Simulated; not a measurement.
Runs of the program on NbRu. Symmetry: Pm-3m, No. 221, cubic system. The conventional cell has a = 3.184 Å, b = 3.184 Å, c = 3.184 Å, α = 90.00°, β = 90.00°, γ = 90.00°. Ru (site symmetry m-3m) has 8 Nb at 2.76 Å as nearest neighbours. Nb (site symmetry m-3m) has 8 Ru at 2.76 Å as nearest neighbours.

```csv
task,level,potentials or basis,U,cutoff (eV),smearing,basis error allowed,gap on the mesh (eV),pressure (GPa)
band structure,PBEsol,"all-electron LAPW, inner shells corrected to Dirac's equation",-,247,fermi-dirac 0.05 eV,0.001 eV/atom,-,-9.6
band structure,PBEsol,"all-electron LAPW, scalar-relativistic",-,247,fermi-dirac 0.05 eV,0.001 eV/atom,-,-9.6
band structure,PBEsol,"all-electron LAPW, non-relativistic",-,248,fermi-dirac 0.05 eV,0.001 eV/atom,-,-5.7
band structure,LDA,"all-electron LAPW, scalar-relativistic",-,247,fermi-dirac 0.05 eV,0.001 eV/atom,-,-14.1
density of states,PBEsol+U,"all-electron LAPW, scalar-relativistic","Nb d U = 6.2 eV, Ru d U = 7 eV",247,gaussian 0.05 eV,0.001 eV/atom,none,(a)
single point,LDA,"all-electron LAPW, scalar-relativistic",-,247,gaussian 0.05 eV,0.001 eV/atom,none,-14.3
band structure,PBEsol,all-electron PAW datasets made for the crystal,-,260,fermi-dirac 0.05 eV,-,-,-9.6
```

Alike in all rows: no spin polarisation; cell as given; k mesh 8 × 8 × 8.

**Question.** Fill in the values left out.

**Answer.** (a) -4.1.

Caveats: relativity is left out, which matters for the heavier elements (some runs); U is the effective U less J, on atomic orbitals that reach past the spheres (some runs); U without spin polarisation on a metal has little footing (some runs); the U is typed as a test and isn't derived for this compound (some runs).

A k mesh can miss the band edges, and the runs leave out spin-orbit coupling on Nb, Ru.

A gap of «none» marks a metal or a gap under the smearing width.

Not every run made on this cell is shown here.

Timing: 7 timed runs behind this (inputs of 2 atoms) needed 8.2 to 33 s of wall time each (median 18 s), on one thread of various Arm Neoverse and Intel Xeon processors. Of these: PBEsol band structure (4 runs), 8.2 to 18 s each; LDA band structure, 18 s; LDA single point, 20 s. Launch command: `dft run input.yaml --threads 1 --pin off --max-ram 3072MiB --backend cpu --events-out ev --progress --plain --runs-dir out`. This isn't a like-for-like benchmark. The hosts were shared, so the times are rough. The program was a development build.
